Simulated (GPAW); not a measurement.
ZrS2:

```
Zr S
1.0
     3.69138    0.00000    0.00000
    -1.84569    3.19683    0.00000
     0.00000    0.00000    6.04108
Zr S
1 2
Direct
  0.00000 0.00000 0.00000
  0.33333 0.66667 0.23791
  0.66667 0.33333 0.76209
```

The cell is a database's computed one.

* Program: GPAW 26.7.0
* Task: relaxation of cell and atoms
* Functional: LDA
* Potentials or basis: the program's PAW data sets (release 1.2.1) made for this functional
* Cutoff: 600 eV
* Basis: pw
* k mesh: 8 × 8 × 5
* Occupations: fermi-dirac, width 0.05 eV
* Spin: no spin polarisation

At the start: pressure -5.0 GPa; volume 23.76 Å³/atom.

Problem. How do energy, volume and symmetry change on relaxing?

Solution. Over 10 steps the energy falls by 30.3 meV/atom and the volume is 20.97 Å³/atom (-11.7 %); space group P-3m1 (No. 164, to 0.05 Å).

The path:
| step | energy change (eV) | largest force (eV/Å) | pressure (GPa) | volume (Å³) |
| --- | --- | --- | --- | --- |
| 1 | 0.0000 | 0.3416 | -4.96 | 71.29 |
| 2 | -0.0232 | 0.1788 | -3.84 | 70.54 |
| 3 | -0.0521 | 0.3035 | -0.30 | 68.30 |
| 4 | -0.0547 | 0.2800 | -0.33 | 68.18 |
| 5 | -0.0704 | 0.0194 | -0.23 | 66.21 |
| 6 | -0.0711 | 0.0303 | -0.22 | 66.22 |
| 7 | -0.0802 | 0.1249 | -0.16 | 65.60 |
| 8 | -0.0875 | 0.1497 | 0.01 | 64.10 |
| 9 | -0.0899 | 0.0847 | 0.09 | 63.17 |
| 10 | -0.0910 | 0.0066 | 0.01 | 62.91 |

Final structure:
```cif
data_structure
_symmetry_space_group_name_H-M 'P 1'
_symmetry_Int_Tables_number 1
_cell_length_a 3.5917
_cell_length_b 3.5917
_cell_length_c 5.6314
_cell_angle_alpha 90.000
_cell_angle_beta 90.000
_cell_angle_gamma 120.000
_cell_volume 62.91
loop_
_atom_site_label
_atom_site_type_symbol
_atom_site_fract_x
_atom_site_fract_y
_atom_site_fract_z
_atom_site_occupancy
Zr1 Zr 0.00000 0.00000 0.00000 1
S1 S 0.33333 0.66667 0.25710 1
S2 S 0.66667 0.33333 0.74290 1
```

Caveat: the real-space grid changes only in steps as the cell moves.

The LDA cell relaxation behind this (3 atoms in its input) needed 5.4 min (wall time) on one thread of Arm Neoverse V2. The host was shared with other jobs, which can slow a run.
